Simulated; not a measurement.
**LaSb: levels along high-symmetry lines**

```xyz
2
Lattice="0.0000 3.2812 3.2812 3.2812 0.0000 3.2812 3.2812 3.2812 0.0000" Properties=species:S:1:pos:R:3 pbc="T T T"
La    0.0000    0.0000    0.0000
Sb    3.2812    3.2812    3.2812
```

Atom numbers follow the list: La1, Sb2.

The cell is the one relaxed in the Materials Project (mp-1065), not relaxed further here; entries there can be hypothetical.

No spin–orbit coupling, which matters for the heavy atoms here.

Method: DFT, r2SCAN, all-electron LAPW, scalar-relativistic.

Settings: a Γ-centred 9×9×9 k mesh, Fermi–Dirac smearing of 0.05 eV, basis error target 0.25 meV/atom, no spin polarisation.

Points in fractions of the reciprocal vectors of this cell: Γ (0, 0, 0), X (0.5, 0, 0.5), U (0.625, 0.25, 0.625), K (0.375, 0.375, 0.75), L (0.5, 0.5, 0.5), W (0.5, 0.25, 0.75). The path joins them by straight lines in the order Γ–X–U–K–Γ–L–W–X; legs that retrace an earlier one aren't tabulated. Energies are in eV from the Fermi level.

**Question.** Is there a gap?

**Answer.** None at this level of theory (metallic, semimetallic, or a small gap that the functional closes).

**Question.** List the levels between -5 and 2 eV at the symmetry points.

**Answer.** 
Γ: 0.11 (×3), 1.46 (×3)
X: -1.68, -0.43 (×2), -0.05
U: -1.93, -1.63, -1.16, 1.22
K: -1.93, -1.63, -1.16, 1.22
L: -3.29, -1.77 (×2)
W: -1.88, -1.50 (×2), 1.93 (×2)

Cost: the run behind this (2 atoms in its input) needed 63 s on one thread of Arm Neoverse V1. Command: `dft run input.yaml --threads 1 --pin off --max-ram 2048MiB --backend cpu --events-out ev --progress --plain --runs-dir out`. The host was shared, and the program was a development build.
